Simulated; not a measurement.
# ZrOs: squeezing one contact

An exercise on one series of results from a longer session: the logs are not shown, and one member is left open.

Computed with an electronic-structure code (DFT r²SCAN, with the methods named in each step, unless a step's input says otherwise).

2 further runs of the same task are left out: 2 that didn't finish.

### The starting structure

Symmetry: Pm-3m, No. 221, cubic system. The conventional cell has a = 3.276 Å, b = 3.276 Å, c = 3.276 Å, α = 90.00°, β = 90.00°, γ = 90.00°. Around Zr (site symmetry m-3m) lie 8 Os at 2.84 Å. Around Os (site symmetry m-3m) lie 8 Zr at 2.84 Å.

Coordinates:

```cif
data_structure
_symmetry_space_group_name_H-M 'Pm-3m'
_symmetry_Int_Tables_number 221
_cell_length_a 3.2765
_cell_length_b 3.2765
_cell_length_c 3.2765
_cell_angle_alpha 90.000
_cell_angle_beta 90.000
_cell_angle_gamma 90.000
_cell_volume 35.17
loop_
_atom_site_label
_atom_site_type_symbol
_atom_site_symmetry_multiplicity
_atom_site_Wyckoff_symbol
_atom_site_fract_x
_atom_site_fract_y
_atom_site_fract_z
_atom_site_occupancy
Zr1 Zr 1 b 0.50000 0.50000 0.50000 1
Os1 Os 1 a 0.00000 0.00000 0.00000 1
```

The file gives the conventional cell by its symmetry; the runs use the cell typed in the input.

Atoms are numbered in the order of the input: Zr1, Os2.

The first run:

Input file input.yaml:

```yaml
crystal:
  lattice:
    - [3.27648544, 0.0, 0.0]
    - [0.0, 3.27648544, 0.0]
    - [0.0, 0.0, 3.27648544]
  atoms:
    - { symbol: Zr, position: [0.5, 0.5, 0.5] }
    - { symbol: Os, position: [0.0, 0.0, 0.0] }
kpoints:
  mp_grid: { grid: [9, 9, 9] }
scf:
  occupations: { method: fermi_dirac, width: 0.05 }
hamiltonian:
  xc: r2scan
  pseudopotentials: { kind: all_electron, lapw: { basis_error: 0.001 } }
output:
  forces: true
  stress: true
  eigenvalues: true
  populations: true
```

Launch:

```sh
$ dft run input.yaml --threads 1 --pin off --max-ram 2048MiB --backend cpu --events-out ev --progress --plain --runs-dir out
```

Among the steps run: The bond as given, LAPW; Shortest bond scaled by 1, crystal datasets; Shortest bond scaled by 0.82, LAPW; Shortest bond scaled by 0.7, LAPW; Shortest bond scaled by 0.64, LAPW; Shortest bond scaled by 0.58, LAPW.

One table of the session follows, with a row left open; its other results are not shown here.

| method | length (Å) | F from the given length (eV/cell) | force along the bond (eV/Å) | pressure (GPa) | largest force (eV/Å) |
| --- | --- | --- | --- | --- | --- |
| LAPW | 1.646 | 13.545 | 52.667 | 161.05 | 52.667 |
| LAPW | 1.816 | 7.321 | 24.502 | 90.28 | 24.502 |
| LAPW | 1.986 | 4.229 | 13.591 | 54.78 | 13.591 |
| LAPW | 2.327 | 1.109 | 5.368 | 18.21 | 5.368 |
| LAPW | 2.838 | 0.000 | 0.000 | -0.56 | 0.000 |
| PAW | 1.646 | ? | ? | ? | ? |
| PAW | 1.816 | 7.295 | 24.235 | 89.54 | 24.235 |
| PAW | 1.986 | 4.230 | 13.531 | 54.61 | 13.531 |
| PAW | 2.327 | 1.110 | 5.381 | 18.24 | 5.381 |
| PAW | 2.838 | 0.000 | 0.000 | -0.57 | 0.000 |
| PAW (level accurate) | 1.646 | – | 52.704 | 161.45 | 52.704 |
| crystal datasets | 2.838 | – | 0.000 | -0.57 | 0.000 |

Estimate the missing values for PAW, 1.646.

**Answer.** F from the given length (eV/cell): 13.512; force along the bond (eV/Å): 53.376; pressure (GPa): 162.62; largest force (eV/Å): 53.376. In the column «F from the given length (eV/cell)» it lies between LAPW, 1.816 (7.321) and LAPW, 1.646 (13.545).

To keep in mind: Spin-orbit coupling is left out, though the cell holds Os; in elements this heavy it can shift bands and gaps by tenths of an eV. Warnings in the runs' records: gradients without spin orbit, crystal datasets made, accurate level unavailable.

Cost: 12 timed runs behind this (inputs of 2 atoms) took 11 s to 3.8 min of wall time each (median 17 s), on one thread of Intel Xeon Platinum 8488C (Sapphire Rapids). The hosts were shared, so the times are rough. The program was a development build.
